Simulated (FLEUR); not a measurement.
AgI:

```
I Ag
1.0
     0.00000    3.08450    3.08450
     3.08450    0.00000    3.08450
     3.08450    3.08450    0.00000
I Ag
1 1
Direct
  0.50000 0.50000 0.50000
  0.00000 0.00000 0.00000
```

Measurements of this composition are mostly on another form, of space group No. 229.

Base run:

- Program: FLEUR MaX-R8.1 (later development tree)
- Functional: LDA
- Potentials or basis: all-electron
- Basis: FLAPW
- Kmax: 4.1 1/bohr
- k mesh: 8 × 8 × 8
- Occupations: fermi-dirac, width 0.05 eV
- Spin: no spin polarisation

Its results: band gap on the k mesh 0.52 eV, indirect (least direct gap 1.99 eV).

**Question.** The run is repeated on the same cell with these changes: functional from LDA to PBEsol; muffin-tin radii from I 2.56, Ag 2.66 bohr to I 2.48, Ag 2.66 bohr. What comes out?

**Answer.** Band gap on the k mesh 0.63 eV, indirect (least direct gap 2.13 eV).

Caveats: spin-orbit coupling is left out, which moves the levels of the heavy elements.

Wall-clock times with 2 atoms in the input: PBEsol single point, 58 s; LDA band structure, 59 s. They ran on one thread of Arm Neoverse V1. The times give a sense of scale, and aren't a controlled comparison. The hosts were shared with other jobs.
